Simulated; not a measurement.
# Sb2Ru: convergence with n extra bands

Sb2Ru:

```xyz
6
Lattice="5.9514 0.0000 0.0000 0.0000 6.6743 0.0000 0.0000 0.0000 3.1790" Properties=species:S:1:pos:R:3 pbc="T T T"
Sb    1.9227    5.7231    1.5706
Sb    4.1104    0.9509    1.6392
Sb    4.8333    4.3345   -0.0033
Sb    1.0664    2.4061   -0.0195
Ru    2.9550    3.3296    1.5875
Ru   -0.0220    0.0002   -0.0545
```

The cell isn't the ideal one: atoms moved at random, drawn with an rms of 0.05 Å.

```yaml
Program: an electronic-structure code
Task: convergence study
Functional: LDA
Potentials_or_basis: built-in PAW
Cutoff: "420 eV (not typed: the program's choice for these potentials)"
k_mesh: 4 × 3 × 6
Occupations: gaussian, width 0.1 eV
Spin: no spin polarisation
```

These are the settings of the first run; the series varies n extra bands, with any setting tied to it.

Hardware: 2 threads of Arm Neoverse V1, on a shared host.

| n extra bands | energy less the tightest run, at zero smearing (meV/atom) | SCF cycles | CPU time (s) | peak memory (GiB) |
| --- | --- | --- | --- | --- |
| 1 | 0.00 | 8 | 30 | 0.45 |
| 2 | 0.00 | 7 | 23 | 0.45 |
| 4 | 0.00 | 6 | 23 | 0.45 |
| 8 | 0.00 | 6 | 24 | 0.45 |
| 16 | 0.00 | 7 | 29 | 0.48 |
| 32 | 0.00 | 7 | 39 | 0.56 |

Against the tightest run, the energy stays within 1 meV/atom from 1 on. The tightest run that finished is the yardstick and may itself not be fully converged.
